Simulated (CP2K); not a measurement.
An input for CP2K 2026.2 (YbAl3):

The input ybal3_bands.inp:

```
&GLOBAL
  PROJECT ybal3_bands
  RUN_TYPE ENERGY_FORCE
  PRINT_LEVEL LOW
&END GLOBAL
&FORCE_EVAL
  METHOD QS
  STRESS_TENSOR ANALYTICAL
  &DFT
    BASIS_SET_FILE_NAME BASIS_MOLOPT_UCL
    BASIS_SET_FILE_NAME BASIS_MOLOPT_UZH
    POTENTIAL_FILE_NAME GTH_POTENTIALS
    UKS T
    MULTIPLICITY 2
    &MGRID
      CUTOFF 450
      REL_CUTOFF 60
      NGRIDS 5
    &END MGRID
    &QS
      METHOD GPW
      EPS_DEFAULT 1.0E-10
    &END QS
    &KPOINTS
      SCHEME MONKHORST-PACK 6 6 6
      GAMMA_CENTERED T
      SYMMETRY T
      SYMMETRY_BACKEND SPGLIB
    &END KPOINTS
    &SCF
      SCF_GUESS ATOMIC
      EPS_SCF 1.0E-6
      MAX_SCF 150
      ADDED_MOS 19 20
      CHOLESKY OFF
      EPS_EIGVAL 1.0E-7
      &DIAGONALIZATION ON
        ALGORITHM STANDARD
      &END DIAGONALIZATION
      &MIXING ON
        METHOD PULAY_MIXING
        ALPHA 0.4
        BETA 1.5
        NBUFFER 6
      &END MIXING
      &SMEAR ON
        METHOD FERMI_DIRAC
        ELECTRONIC_TEMPERATURE [K] 1160.452
      &END SMEAR
    &END SCF
    &XC
      &XC_FUNCTIONAL
        &LDA_X
        &END LDA_X
        &LDA_C_PW
        &END LDA_C_PW
      &END XC_FUNCTIONAL
    &END XC
    &PRINT
      &KPOINTS ON
      &END KPOINTS
      &MULLIKEN ON
      &END MULLIKEN
      &MO ON
        ENERGIES T
        OCCUPATION_NUMBERS T
        &EACH
          QS_SCF 0
        &END EACH
        ADD_LAST NUMERIC
      &END MO
      &BAND_STRUCTURE
        FILE_NAME bands.bs
        ADDED_MOS 4
        &KPOINT_SET
          UNITS B_VECTOR
          NPOINTS 6
          SPECIAL_POINT GAMMA 0.00000000 0.00000000 0.00000000
          SPECIAL_POINT X 0.00000000 0.50000000 0.00000000
          SPECIAL_POINT M 0.50000000 0.50000000 0.00000000
          SPECIAL_POINT GAMMA 0.00000000 0.00000000 0.00000000
          SPECIAL_POINT R 0.50000000 0.50000000 0.50000000
          SPECIAL_POINT X 0.00000000 0.50000000 0.00000000
        &END KPOINT_SET
        &KPOINT_SET
          UNITS B_VECTOR
          NPOINTS 6
          SPECIAL_POINT M 0.50000000 0.50000000 0.00000000
          SPECIAL_POINT R 0.50000000 0.50000000 0.50000000
        &END KPOINT_SET
      &END BAND_STRUCTURE
    &END PRINT
  &END DFT
  &SUBSYS
    &CELL
      A 4.2921000000 0.0000000000 0.0000000000
      B 0.0000000000 4.2921000000 0.0000000000
      C 0.0000000000 0.0000000000 4.2921000000
      PERIODIC XYZ
    &END CELL
    &COORD
      SCALED
      Yb  0.0000000000 0.0000000000 0.0000000000
      Al  0.5000000000 0.0000000000 0.5000000000
      Al  0.5000000000 0.5000000000 0.0000000000
      Al  0.0000000000 0.5000000000 0.5000000000
    &END COORD
    &KIND Yb
      BASIS_SET DZVP-MOLOPT-SR-GTH-q24
      POTENTIAL GTH-PADE-q24
      MAGNETIZATION 1.0
    &END KIND
    &KIND Al
      BASIS_SET DZVP-MOLOPT-PBE-GTH-q3
      POTENTIAL GTH-PADE-q3
    &END KIND
    &PRINT
      &ATOMIC_COORDINATES ON
      &END ATOMIC_COORDINATES
      &CELL ON
      &END CELL
    &END PRINT
  &END SUBSYS
  &PRINT
    &FORCES ON
    &END FORCES
    &STRESS_TENSOR ON
    &END STRESS_TENSOR
  &END PRINT
&END FORCE_EVAL
```

Potentials or basis: GTH_POTENTIALS Yb GTH-PADE-q24, Al GTH-PADE-q3; DZVP-MOLOPT-SR-GTH, DZVP-MOLOPT-PBE-GTH basis.

The run is started by

```console
$ OMP_NUM_THREADS=1 mpirun -n 4 cp2k.psmp -i ybal3_bands.inp -o ybal3_bands.out
```

Problem. What does the program do with it?

Solution. The run stopped without a result. It printed:

ybal3_bands.out:

```text

 CP2K| version string:                                       CP2K version 2026.2
 CP2K| Input file name                                           ybal3_bands.inp

 GLOBAL| Force Environment number                                              1
 GLOBAL| Basis set file name                                    BASIS_MOLOPT_UCL
 GLOBAL| Potential file name                                      GTH_POTENTIALS
 GLOBAL| MM Potential file name                                     MM_POTENTIAL
 GLOBAL| Coordinate file name                                      __STD_INPUT__
 GLOBAL| Method name                                                        CP2K
[... 36 lines left out ...]
 *******************************************************************************
 *   ___                                                                       *
 *  /   \                                                                      *
 * [ABORT]                                                                     *
 *  \___/        Magnetization value cannot be imposed for this atom type      *
 *    |                                                                        *
 *  O/|                                                                        *
 * /| |                                                                        *
 * / \                                                    qs_kind_types.F:3524 *
 *******************************************************************************

 ===== Routine Calling Stack =====

            1 CP2K
```

Run time: the LDA band structure behind this (4 atoms in its input) lasted 1.1 s of wall time on 4 MPI ranks of Intel Xeon Platinum 8259CL (Skylake/Cascade Lake). The host was shared with other jobs, which can slow a run.
